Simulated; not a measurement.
**AgAu: convergence with smearing width**

Input of the first run (smearing width 0.3 eV); the others differ in this setting and in those tied to it:

The input input.yaml:

```yaml
crystal:
  lattice:
    - [2.9351665953, 0.0, 0.0]
    - [-1.4675832977, 2.5419288359, 0.0]
    - [0.0, 0.0, 4.69690505]
  atoms:
    - { symbol: Au, position: [0.661028, 0.317697, -0.002706] }
    - { symbol: Ag, position: [0.020306, 0.015763, 0.503537] }
hamiltonian:
  xc: r2scan
  pseudopotentials: { kind: nc, accuracy: standard }
kpoints:
  mp_grid: { grid: [8, 8, 4] }
scf:
  occupations: { method: cold, width: 0.3 }
output:
  forces: true
  stress: true
  eigenvalues: true
```

Potentials or basis: PseudoDojo standard (PBE files).

Run with:

```bash
$ dft run input.yaml --threads 2 --pin off --max-ram 5632MiB --backend cpu --events-out ev --progress --plain --runs-dir out
```

The cell isn't the ideal one: atoms moved at random, drawn with an rms of 0.05 Å.

The cell comes from a database or a generator and needn't be the stable form of this composition.

Hardware: 2 threads of Arm Neoverse V2, with other jobs on the host.

The values tried are 0.3 eV, 0.2 eV, 0.15 eV, 0.1 eV, 0.05 eV, 0.025 eV, 0.01 eV, 0.005 eV, loosest first. From which on does the largest force stay within 0.005 eV/Å of the tightest run that finished?

From 0.1 eV on.

```csv
smearing width,"energy less the tightest run, at zero smearing (meV/atom)",pressure (GPa),largest force (eV/Å),SCF cycles,CPU time (s),peak memory (GiB)
0.3 eV,-0.09,-1.46,0.210,10,93,0.67
0.2 eV,-0.16,-1.41,0.210,10,95,0.67
0.15 eV,-0.01,-1.39,0.209,10,94,0.66
0.1 eV,0.16,-1.38,0.208,10,96,0.66
0.05 eV,0.08,-1.36,0.205,9,80,0.67
0.025 eV,-0.03,-1.37,0.203,9,82,0.67
0.01 eV,-0.02,-1.39,0.204,10,87,0.67
0.005 eV,0.00,-1.39,0.204,10,91,0.67
```

Against the tightest run, the energy stays within 1 meV/atom from 0.3 eV on; the pressure stays within 0.1 GPa from 0.3 eV on. Narrower smearing needs a denser k mesh, so at a fixed mesh the narrowest width isn't the most accurate. The tightest run that finished is the yardstick and may itself not be fully converged.

Caveat, for the tightest run too: the meta-GGA runs on potentials made for a GGA; the potentials were made for another functional, which shifts forces and pressure. Spin-orbit coupling is left out, which matters for the levels of Au.
